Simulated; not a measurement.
Input and command of a calculation (plane waves; scalar-relativistic PAW potentials unless the input names others):

```yaml
crystal:
  lattice:
    - [0.0, -6.202610156, -4.7593783821]
    - [-5.3716179649, 3.101305078, -4.7593783821]
    - [5.3716179649, 3.101305078, -4.7593783821]
  atoms:
    - { symbol: Zn, position: [0.133227151, 0.133227151, 0.633227151] }
    - { symbol: Zn, position: [0.1446184923, 0.6248532256, 0.1210633122] }
    - { symbol: Zn, position: [0.6210633122, 0.1446184923, 0.1248532256] }
    - { symbol: Zn, position: [0.6248532256, 0.6210633122, 0.6446184923] }
    - { symbol: Zn, position: [0.8689515963, 0.8689515963, 0.3689515963] }
    - { symbol: Zn, position: [0.88302413, 0.3651491894, 0.870956757] }
    - { symbol: Zn, position: [0.370956757, 0.88302413, 0.8651491894] }
    - { symbol: Zn, position: [0.3651491894, 0.370956757, 0.38302413] }
    - { symbol: Si, position: [0.3386679223, 0.3386679223, 0.8386679223] }
    - { symbol: Sn, position: [0.3489811443, 0.8484324256, 0.3522947268] }
    - { symbol: Sn, position: [0.8522947268, 0.3489811443, 0.3484324256] }
    - { symbol: Sn, position: [0.8484324256, 0.8522947268, 0.8489811443] }
    - { symbol: Sn, position: [0.6511314675, 0.6511314675, 0.1511314675] }
    - { symbol: Sn, position: [0.6436994428, 0.1597192122, 0.654681831] }
    - { symbol: Sn, position: [0.154681831, 0.6436994428, 0.6597192122] }
    - { symbol: Sn, position: [0.1597192122, 0.154681831, 0.1436994428] }
    - { symbol: O, position: [0.2595556, 0.0991015108, 0.3924646645] }
    - { symbol: O, position: [0.2589234652, 0.549972286, 0.8932772295] }
    - { symbol: O, position: [0.7538486009, 0.1005331987, 0.8979978197] }
    - { symbol: O, position: [0.748844232, 0.5931802442, 0.400929343] }
    - { symbol: O, position: [0.0991015108, 0.8924646645, 0.7595556] }
    - { symbol: O, position: [0.1005331987, 0.3979978197, 0.2538486009] }
    - { symbol: O, position: [0.5931802442, 0.900929343, 0.248844232] }
    - { symbol: O, position: [0.549972286, 0.3932772295, 0.7589234652] }
    - { symbol: O, position: [0.8924646645, 0.2595556, 0.5991015108] }
    - { symbol: O, position: [0.900929343, 0.748844232, 0.0931802442] }
    - { symbol: O, position: [0.3932772295, 0.2589234652, 0.049972286] }
    - { symbol: O, position: [0.3979978197, 0.7538486009, 0.6005331987] }
    - { symbol: O, position: [0.7478405625, 0.9155824491, 0.6045372239] }
    - { symbol: O, position: [0.7513496794, 0.4052850033, 0.1002374665] }
    - { symbol: O, position: [0.2500944194, 0.9024610382, 0.1016063722] }
    - { symbol: O, position: [0.2496816085, 0.3944903623, 0.6187535937] }
    - { symbol: O, position: [0.1045372239, 0.7478405625, 0.4155824491] }
    - { symbol: O, position: [0.1187535937, 0.2496816085, 0.8944903623] }
    - { symbol: O, position: [0.6002374665, 0.7513496794, 0.9052850033] }
    - { symbol: O, position: [0.6016063722, 0.2500944194, 0.4024610382] }
    - { symbol: O, position: [0.9155824491, 0.1045372239, 0.2478405625] }
    - { symbol: O, position: [0.9024610382, 0.6016063722, 0.7500944194] }
    - { symbol: O, position: [0.3944903623, 0.1187535937, 0.7496816085] }
    - { symbol: O, position: [0.4052850033, 0.6002374665, 0.2513496794] }
  host:
    lattice:
      - [2.6858089824, 1.550652539, 4.7593783821]
      - [-2.6858089824, 1.550652539, 4.7593783821]
      - [0.0, -3.101305078, 4.7593783821]
    atoms:
      - { symbol: Zn, position: [0.3663585566, 0.3663585566, 0.3663585566] }
      - { symbol: Zn, position: [0.6336414434, 0.6336414434, 0.6336414434] }
      - { symbol: Sn, position: [0.1501688644, 0.1501688644, 0.1501688644] }
      - { symbol: Sn, position: [0.8498311356, 0.8498311356, 0.8498311356] }
      - { symbol: O, position: [0.0505505882, 0.4454694455, 0.7597792599] }
      - { symbol: O, position: [0.7597792599, 0.0505505882, 0.4454694455] }
      - { symbol: O, position: [0.4454694455, 0.7597792599, 0.0505505882] }
      - { symbol: O, position: [0.9494494118, 0.5545305545, 0.2402207401] }
      - { symbol: O, position: [0.5545305545, 0.2402207401, 0.9494494118] }
      - { symbol: O, position: [0.2402207401, 0.9494494118, 0.5545305545] }
basis:
  ecutwfc: "400 K"
  xc_grid: 2
kpoints:
  mp_grid: { grid: [2, 2, 2], shift: [0.5, 0.5, 0.5] }
hamiltonian:
  xc: pbe
scf:
  occupations: { method: gaussian, width: 0.01 }
  max_iter: 75
output:
  forces: true
  eigenvalues: true
```

```bash
dft run input.yaml --threads 4 --pin off --max-ram 10240MiB --backend cpu --events-out ev --progress --plain --runs-dir out
```

Task: Will this input run?

Result: The program refuses it, because of a cutoff in the wrong unit (basis.ecutwfc: 420 → "400 K"). With the sound run's settings it is accepted.

Abridged log:
```
Error: inconsistent input (basis.ecutwfc, kpoints): the smallest per-k basis holds n_pw = 0 plane waves (k-point 0, counted from 0 among those solved) but the deck needs at least 172 band(s) per channel, and no run solves more bands than the smallest per-k basis has plane waves; raise basis.ecutwfc until the smallest per-k basis, which caps the automatic band count, holds at least 172 plane waves
```